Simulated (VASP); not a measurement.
# PtS (P4_2/mmc) in VASP: a series of runs

The runs below take PtS through single point, with PBEsol.

All numbers are computed with VASP 6.6.1; they aren't measurements. Logs are shortened: lines on timing, memory, paths and dates and some standing lists are left out, and cuts for length are marked.

## Step 1: The crystal as given

The structure is tetragonal, space group P4_2/mmc (No. 131). Conventional cell: a = 3.494 Å, b = 3.494 Å, c = 6.116 Å, α = 90.00°, β = 90.00°, γ = 90.00°. Around Pt (site symmetry mmm) lie 4 S at 2.32 Å. S (site symmetry -4m2) is surrounded by 4 Pt at 2.32 Å.

The cell comes from a database or a generator and needn't be the stable form of this composition.

## Step 2: Single point, PBEsol

The input, INCAR:

```
PREC = Accurate
ENCUT = 550
EDIFF = 1E-6
ISMEAR = 0
SIGMA = 0.05
LREAL = F
LASPH = T
NELM = 100
ALGO = Normal
ISIF = 2
LWAVE = F
LCHARG = F
GGA = PS
NBANDS = 24
ADDGRID = F
```

The input, KPOINTS:

```
Automatic mesh
0
Gamma
  9 9 6
```

The input, POSCAR:

```
PtS
1.0
    3.4944617300      0.0000000000      0.0000000000
    0.0000000000      3.4944617300      0.0000000000
    0.0000000000      0.0000000000      6.1162938900
Pt S
2 2
Direct
    0.0000000000      0.5000000000      0.0000000000
    0.5000000000      0.0000000000      0.5000000000
    0.0000000000      0.0000000000      0.2500000000
    0.0000000000      0.0000000000      0.7500000000
```

Potentials or basis: VASP PAW PBE potentials, release 64 (Pt, S).

Launch:

```bash
> cat potpaw_PBE.64/Pt/POTCAR potpaw_PBE.64/S/POTCAR > POTCAR
> mpirun -np 1 vasp_std > vasp.out
```

OUTCAR:

```text
PREC = Accurate
   ENCUT = 550
   EDIFF = 1E-6
   ISMEAR = 0
   LREAL = F
   LASPH = T
   NELM = 100
   ISIF = 2
   GGA = PS

 Found     60 irreducible k-points:

 Following reciprocal coordinates:
            Coordinates               Weight
  0.000000  0.000000  0.000000      1.000000
  0.111111  0.000000  0.000000      4.000000
  0.222222  0.000000  0.000000      4.000000
  0.333333  0.000000  0.000000      4.000000
  0.444444  0.000000  0.000000      4.000000
  0.111111  0.111111  0.000000      4.000000
   k-points           NKPTS =     60   k-points in BZ     NKDIM =     60   number of bands    NBANDS=     24
   number of dos      NEDOS =    301   number of ions     NIONS =      4
   total plane-waves  NPLWV =  37632
   dimension x,y,z NGX =    28 NGY =   28 NGZ =   48
   dimension x,y,z NGXF=    56 NGYF=   56 NGZF=   96
   ions per type =               2   2
   NGX,Y,Z   is equivalent  to a cutoff of  13.32, 13.32, 13.05 a.u.
   NGXF,Y,Z  is equivalent  to a cutoff of  26.64, 26.64, 26.09 a.u.
 SYSTEM =  unknown system
   PREC   = accura    normal or accurate (medium, high low for compatibility)
   ISTART =      0    job   : 0-new  1-cont  2-samecut
   ICHARG =      2    charge: 1-file 2-atom 10-const
   ISPIN  =      1    spin polarized calculation?
   LNONCOLLINEAR =      F non collinear calculations
   LSORBIT =      F    spin-orbit coupling
   LASPH  =      T    aspherical Exc in radial PAW
   ENCUT  =  550.0 eV  40.42 Ry    6.36 a.u.   6.68  6.68 11.70*2*pi/ulx,y,z
   NELM   =    100;   NELMIN=  2; NELMDL= -5     # of ELM steps
   EDIFF  = 0.1E-05   stopping-criterion for ELM
   LREAL  =      F    real-space projection
   EDIFFG = 0.1E-04   stopping-criterion for IOM
   NSW    =      0    number of steps for IOM
   IBRION =     -1    ionic relax: 0-MD 1-quasi-New 2-CG
   NFREE  =      0    steps in history (QN), initial steepest desc. (CG)
   ISIF   =      2    stress and relaxation
   ISYM   =      2    0-nonsym 1-usesym 2-fastsym
   POTIM  = 0.5000    time-step for ionic-motion
   TEBEG  =    0.0;   TEEND  =   0.0 temperature during run
   PSTRESS=    0.0 pullay stress
   NELECT =      32.0000    total number of electrons
   NUPDOWN=      -1.0000    fix difference up-down
   EMIN   =  10.00;   EMAX   =-10.00  energy-range for DOS
   EFERMI =   0.00;   METHOD = LEGACY
   ISMEAR =     0;   SIGMA  =   0.05  broadening in eV -4-tet -1-fermi 0-gaus
   EFERMI_NEDOS =   21; number of points for ismear=-14 and -15
   IALGO  =     38    algorithm
   IMIX   =      4    mixing-type and parameters
     AMIX     =   0.40;   BMIX     =  1.00
     AMIX_MAG =   1.60;   BMIX_MAG =  1.00
  volume/ion in A,a.u.               =      18.67       126.00
  Fermi-wavevector in a.u.,A,eV,Ry     =   1.234171  2.332244 20.724081  1.523177
  Thomas-Fermi vector in A             =   2.368871
   LORBIT       =      0    0 simple, 1 ext, 2 COOP (PROOUT), +10 PAW based schemes
   GGA     = PS    functional components
   LHFCALC =     F    Hartree Fock is set to
   AEXX    =    0.0000 exact exchange contribution
   IVDW    =     0    specifies the selected vdW correction
   LEPSILON=     F    determine dielectric tensor
   LRPA    =     F    only Hartree local field effects (RPA)
 non-spin polarized calculation
 Gauss-broadening in eV      SIGMA  =   0.05
  energy-cutoff  :      550.00
  volume of cell :       74.69
 maximum number of plane-waves:      2211
 NGX is ok and might be reduce to    28
   NGX = 13   NGY = 13   NGZ = 23

 number of electron      32.0000005 magnetization

 Free energy of the ion-electron system (eV)
  ---------------------------------------------------
  ext. energy  EPLUGINS =         0.00000000
  ---------------------------------------------------
  free energy    TOTEN  =       -24.47025662 eV

  energy without entropy =      -24.47025662  energy(sigma->0) =      -24.47025662

 E-fermi :   6.7667     XC(G=0): -11.0351

 val. band max:        6.4797957207   @ k =   0.4444   0.4444   0.0000
 cond. band min:       6.9887687717   @ k =   0.4444   0.4444   0.0000
 fundamental gap:      0.5089730510
 Fermi energy:         6.7666916841

 k-point     1 :       0.0000    0.0000    0.0000
  band No.  band energies     occupation
      1      -8.8343      2.00000
      2      -6.6758      2.00000
      3      -2.2829      2.00000
      4       0.2879      2.00000
      5       0.2879      2.00000
      6       2.2774      2.00000
[... 16 lines left out ...]
     23      14.1638      0.00000
     24      14.1638      0.00000

 k-point     2 :       0.1111    0.0000    0.0000
  band No.  band energies     occupation
      1      -8.7451      2.00000
      2      -6.7024      2.00000
      3      -2.1606      2.00000
      4       0.3147      2.00000
      5       0.3298      2.00000
      6       2.1262      2.00000
[... 16 lines left out ...]
     23      14.2272      0.00000
     24      14.3729      0.00000

 k-point     3 :       0.2222    0.0000    0.0000
  band No.  band energies     occupation
      1      -8.5060      2.00000
      2      -6.7699      2.00000
      3      -1.8250      2.00000
      4       0.3842      2.00000
      5       0.4846      2.00000
      6       1.2373      2.00000
[... 16 lines left out ...]
     23      14.9041      0.00000
     24      15.5443      0.00000

 k-point     4 :       0.3333    0.0000    0.0000
  band No.  band energies     occupation
      1      -8.2059      2.00000
      2      -6.8468      2.00000
      3      -1.3743      2.00000
      4       0.2502      2.00000
      5       0.4661      2.00000
      6       0.7929      2.00000
[... 16 lines left out ...]
     23      15.4165      0.00000
     24      16.3508      0.00000

 k-point     5 :       0.4444    0.0000    0.0000
  band No.  band energies     occupation
      1      -7.9892      2.00000
      2      -6.8969      2.00000
      3      -0.9501      2.00000
      4      -0.4438      2.00000
      5       0.5213      2.00000
      6       1.2006      2.00000
[... 16 lines left out ...]
     23      15.4955      0.00000
     24      16.0598      0.00000

 k-point     6 :       0.1111    0.1111    0.0000
  band No.  band energies     occupation
      1      -8.6550      2.00000
      2      -6.7284      2.00000
      3      -2.0367      2.00000
      4       0.2549      2.00000
      5       0.4580      2.00000
      6       2.0937      2.00000
[... 16 lines left out ...]
     23      14.4314      0.00000
     24      14.6061      0.00000

 [... further k-points ...]
[... 5 lines left out ...]
  --------------------------------------------------------------------------------------
  -------------------------------------------------------------------------------------
  Total       -1.2359198     -1.2359198     -1.8914763      0.0000000      0.0000000      0.0000000
  in kB      -26.5125784    -26.5125784    -40.5753767      0.0000000      0.0000000      0.0000000
  external PRESSURE =     -31.2001778 kB  Pullay stress =       0.0000000 kB

 VOLUME and BASIS-vectors are now :
 -----------------------------------------------------------------------------
  energy-cutoff  :      550.00
  volume of cell :       74.69
      direct lattice vectors                 reciprocal lattice vectors
     3.494461730  0.000000000  0.000000000     0.286167106  0.000000000  0.000000000
     0.000000000  3.494461730  0.000000000     0.000000000  0.286167106  0.000000000
     0.000000000  0.000000000  6.116293890     0.000000000  0.000000000  0.163497703

 POSITION                                       TOTAL-FORCE (eV/Angst)
 -----------------------------------------------------------------------------------
      0.00000      1.74723      0.00000         0.000000      0.000000     -0.000000
      1.74723      0.00000      3.05815         0.000000      0.000000     -0.000000
      0.00000      0.00000      1.52907         0.000000      0.000000      0.000000
      0.00000      0.00000      4.58722         0.000000      0.000000     -0.000000
 -----------------------------------------------------------------------------------
    total drift:                                0.000000      0.000000      0.000000

  FREE ENERGIE OF THE ION-ELECTRON SYSTEM (eV)
  ---------------------------------------------------
  free  energy   TOTEN  =       -24.4702566248 eV

  energy  without entropy=      -24.4702566248  energy(sigma->0) =      -24.47025662
```

Run time: 78 s. Hardware: 1 thread of Intel Xeon Platinum 8375C at 2.90GHz (Ice Lake), shared host; peak memory 0.24 GiB.

The run converged, but some of its settings lie outside the range that counts as converged, so its numbers aren't taken as properties of the crystal.

What came out:

```
Free energy            : -24.4703 eV
Pressure               : -3.1 GPa
Band gap on the k mesh : 0.51 eV, direct
```

Caveat: the PAW data sets were made with another functional, which shifts forces and pressure a little; spin-orbit coupling is left out, which moves the levels of the heavy elements; an odd mesh through Γ misses points on the zone boundary, where band edges often lie.

## Step 3: Single point, PBEsol

Changes to INCAR since step 2:

```diff
@@ -1,2 +1,2 @@
-PREC = Accurate
+PREC = Low
 ENCUT = 550
```

KPOINTS is that of step 2.

POSCAR is that of step 2.

Potentials or basis: VASP PAW PBE potentials, release 64 (Pt, S).

Launch:

```bash
> cat potpaw_PBE.64/Pt/POTCAR potpaw_PBE.64/S/POTCAR > POTCAR
> mpirun -np 1 vasp_std > vasp.out
```

Run time: 42 s. Hardware: 1 thread of Intel Xeon Platinum 8375C at 2.90GHz (Ice Lake), shared host; peak memory 0.19 GiB.

The run converged, but some of its settings lie outside the range that counts as converged, so its numbers aren't taken as properties of the crystal.

Results:

```yaml
Free_energy: -24.4712 eV
Pressure: -3.1 GPa
Band_gap_on_the_k_mesh: 0.51 eV, direct
```

Caveat: the PAW data sets were made with another functional, which shifts forces and pressure a little; spin-orbit coupling is left out, which moves the levels of the heavy elements; an odd mesh through Γ misses points on the zone boundary, where band edges often lie.

## Step 4: The reference run

An earlier run on the cell as given: functional PBE; potentials or basis VASP PAW PBE potentials, release 64 (Pt, S); cutoff 520 eV; k mesh 8 × 8 × 5; occupations fermi-dirac, width 0.05 eV; no spin polarisation.

- Pressure: 2.3 GPa
- Band gap on the k mesh: 0.40 eV, direct
